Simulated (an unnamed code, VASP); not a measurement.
## ScAl: VASP beside the unnamed code

Contents of INCAR:

```
SYSTEM = ScAl
ALGO = Fast ; EDIFF = 1E-8
ENCUT = 520 ; GGA = PE
ISIF = 2 ; ISMEAR = -1
LASPH = .TRUE. ; LCHARG = .FALSE.
LEFG = .TRUE. ; LREAL = .FALSE.
LWAVE = .FALSE. ; NBANDS = 14
NELM = 60 ; PREC = Accurate
SIGMA = 0.05
```

KPOINTS

```
k-points
0
G
  10 10 10
  0 0 0
```

File POSCAR:

```
ScAl
1.0
    3.3703489700      0.0000000000      0.0000000000
    0.0000000000      3.3703489700      0.0000000000
    0.0000000000      0.0000000000      3.3703489700
Sc Al
1 1
Direct
    0.5000000000      0.5000000000      0.5000000000
    0.0000000000      0.0000000000      0.0000000000
```

Input for the unnamed code:

```yaml
crystal:
  lattice:
    - [3.37034897, 0.0, 0.0]
    - [0.0, 3.37034897, 0.0]
    - [0.0, 0.0, 3.37034897]
  atoms:
    - { symbol: Sc, position: [0.5, 0.5, 0.5] }
    - { symbol: Al, position: [0.0, 0.0, 0.0] }
kpoints:
  mp_grid: { grid: [10, 10, 10] }
  band_path:
    path:
      - [0.0, 0.0, 0.0]
      - [0.0, 0.5, 0.0]
      - [0.5, 0.5, 0.0]
      - [0.0, 0.0, 0.0]
      - [0.5, 0.5, 0.5]
      - [0.0, 0.5, 0.0]
      - [0.5, 0.5, 0.5]
      - [0.5, 0.5, 0.0]
    npoints: 5
scf:
  occupations: { method: fermi_dirac, width: 0.05 }
hamiltonian:
  xc: pbe
  pseudopotentials: { kind: paw }
output:
  forces: true
  stress: true
  eigenvalues: true
  efg: { contact_densities: true }
  write_density: true
  write_potential: true
  elf: true
  volumetric_format: npy
```

Alike in both runs: task electric field gradients; functional PBE; k mesh 10 × 10 × 10; occupations fermi-dirac, width 0.05 eV; no spin polarisation.

```csv
,VASP,unnamed code
version,VASP 6.6.1,unnamed code
potentials or method,"VASP PAW PBE potentials, release 64 (Sc_sv, Al)","PAW with the unnamed code's default frozen-core files, scalar-relativistic"
plane-wave cutoff (eV),520,420
valence electrons in the cell,14,14
```

|  | VASP | unnamed code | unnamed code less VASP |
| --- | --- | --- | --- |
| pressure (GPa) | 0.7 | 0.6 | -0.08 |
| Vzz of the field gradient on the site that differs most (V/Å²) | 0.0 | 0.0 | 0.00 |

How long it took:

- unnamed code: 3.1 s of wall time on 1 thread (processor not recorded), started by `dft run input.yaml --threads 1 --pin off --max-ram 2048MiB --backend cpu --events-out ev --progress --plain --runs-dir out`.

Each run was timed once on a host shared with other jobs, which can slow it. A run may also have computed things that aren't shown. The unnamed code was a development build. These times show the scale of the cost.
